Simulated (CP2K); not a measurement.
Runs of CP2K 2026.2 on P2W. It takes space group C2/m (No. 12, monoclinic). The conventional cell has a = 8.500 Å, b = 3.168 Å, c = 7.466 Å, α = 90.00°, β = 119.37°, γ = 90.00°. Around W (site symmetry m) lie 8 P at 2.46 to 2.64 Å. P (site symmetry m) is surrounded by 5 W at 2.49 to 2.64 Å and 3 P at 2.76 to 2.78 Å. P (site symmetry m) has 1 P at 2.19 Å and 3 W at 2.46 to 2.48 Å as nearest neighbours. 

```tsv
task	level	potentials or basis	cell	smearing	EPS_DEFAULT	NGRIDS	MPI ranks	points a segment of the path (NPOINTS)	bands added on the path	gap on the mesh (eV)	pressure (GPa)	largest force (eV/Å)
single point	PBEsol	POTENTIAL_UZH W GTH-PBE-q14, P GTH-PBE-q5; TZVP-MOLOPT-PBE-GTH basis	as given	fermi-dirac 0.05 eV	1.0E-10	4	3	-	-	none	-1.4	0.13
single point	PBEsol	POTENTIAL_UZH W GTH-PBE-q14, P GTH-PBE-q5; TZVP-MOLOPT-PBE-GTH basis	atoms moved at random, drawn with an rms of 0.05 Å	fermi-dirac 0.05 eV	1.0E-10	5	3	-	-	none	-1.0	1.22
band structure	PBEsol	POTENTIAL_UZH W GTH-PBE-q14, P GTH-PBE-q5; TZVP-MOLOPT-PBE-GTH basis	as given	fermi-dirac 0.05 eV	1.0E-9	5	3	8	6	none	-1.4	0.13
band structure	LDA	GTH_POTENTIALS W GTH-PADE-q14, P GTH-PADE-q5; TZVP-MOLOPT-PBE-GTH basis	as given	fermi-dirac 0.01 eV	1.0E-9	5	3	6	6	none	(a)	0.64
```

Alike in all rows: no spin polarisation; k mesh 9 × 9 × 4.

**Question.** Fill in the values left out.

**Answer.** (a) -18.2.

Caveats: the basis of atomic orbitals isn't converged, which shifts pressures, moduli and gaps; the potentials were made for another functional, which shifts forces and pressure (some runs); spin-orbit coupling is left out, which moves the levels of the heavy elements (some runs); so large a pressure means that the cell lies far from this level's equilibrium, or that cutoff or potentials fall short (some runs).

A k mesh can miss the band edges, and the runs leave out spin-orbit coupling on W.

A gap of «none» marks a metal or a gap under the smearing width.

Wall times with 6 atoms in the input: LDA band structure, 57 s; PBEsol band structure, 58 s; PBEsol single point (2 runs), 65 to 87 s each. They ran on 3 MPI ranks of Arm Neoverse V1. Launch command of the longest: `OMP_NUM_THREADS=1 mpirun -n 3 cp2k.psmp -i p2w_scf.inp -o p2w_scf.out`. This isn't a like-for-like benchmark. The hosts were shared, so the times are rough.
